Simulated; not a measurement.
**A failed SCF run of Li$_{2}$O**

Li$_{2}$O is taken as an experimental structure (space group Fm-3m), 3 atoms in the cell. Source: COD entry 4121514, which need not be the ambient phase.

These are results of a development build ahead of 0.2.0, DFT, PBE, PAW, plane waves, scalar-relativistic, not measurements.

```yaml
crystal:
  lattice:
    - [0.0, 2.307, 2.307]
    - [2.307, 0.0, 2.307]
    - [2.307, 2.307, 0.0]
  atoms:
    - { symbol: Li, position: [0.25, 0.25, 0.25] }
    - { symbol: Li, position: [0.75, 0.75, 0.75] }
    - { symbol: O, position: [0.5, 0.5, 0.5] }
hamiltonian:
  xc: pbe
  pseudopotentials: { kind: paw }
basis:
  ecutwfc: 420
kpoints:
  mp_grid: { grid: [8, 8, 8] }
scf:
  occupations: { method: fermi_dirac, width: 0.1 }
  lower_state_search: "off"
  algorithm: density_mixing
  max_iter: 40
  mixing: { algorithm: anderson, ndim: 1, beta: 1.0, preconditioner: kerker }
output:
  forces: true
  stress: true
```

The starting density is a sum of atomic densities corrected by a trained network, so it is already close to self-consistency.

Gaps of semilocal functionals run low against measured ones.

Time: 2.5 s on 2 threads of x86-64 server CPU, with other jobs on the host, peak memory 0.25 GiB.

| iteration | Harris–Foulkes energy + 980 (eV) | density residual (eV) |
| --- | --- | --- |
| 1 | 0.1375 | 1.14e-05 |
| 2 | 0.1375 | 8.67e-05 |
| 3 | 0.1375 | 6.62e-05 |
| 4 | 0.1375 | 7.93e-05 |
| 5 | 0.1375 | 8.95e-05 |
| 6 | 0.1375 | 1.03e-04 |
| 8 | 0.1375 | 1.35e-04 |
| 12 | 0.1375 | 2.31e-04 |
| 15 | 0.1374 | 3.46e-04 |
| 19 | 0.1374 | 5.93e-04 |
| 22 | 0.1373 | 8.88e-04 |
| 26 | 0.1371 | 1.52e-03 |
| 29 | 0.1369 | 2.28e-03 |
| 33 | 0.1365 | 3.90e-03 |
| 36 | 0.1360 | 5.85e-03 |
| 37 | 0.1357 | 6.69e-03 |
| 38 | 0.1355 | 7.63e-03 |
| 39 | 0.1352 | 8.73e-03 |
| 40 | 0.1349 | 9.99e-03 |

The run ends with: did not converge after 40 iterations: dr2 = 9.99e-3 (threshold 1.00e-7), under the density mixer `anderson` [...]

**Question.** What is the cause, and what cures it?

**Answer.** The residual grows instead of falling: it starts at 1.1e-05 eV and lies around 4e-03 eV in the last third of the run, so the iteration is unstable (each step overshoots). The setting at fault is “linear mixing, β 1.0, Kerker”: with the default settings (MSR1 mixing, preconditioner none) the same cell converges in 6 iterations, with a gap of 5.00 eV on the k-mesh. Simple mixing is stable only while β stays under 2 divided by the largest eigenvalue of the (preconditioned) dielectric matrix; here it overshoots. Changes that cure it: β lowered to 0.25 (14 iterations); a switch to direct minimisation allowed after 20 iterations, with a limit of 100 (26 iterations); mixing history raised to 8 (5 iterations). No help: preconditioner removed (cycles, last residual 5e+02 eV).
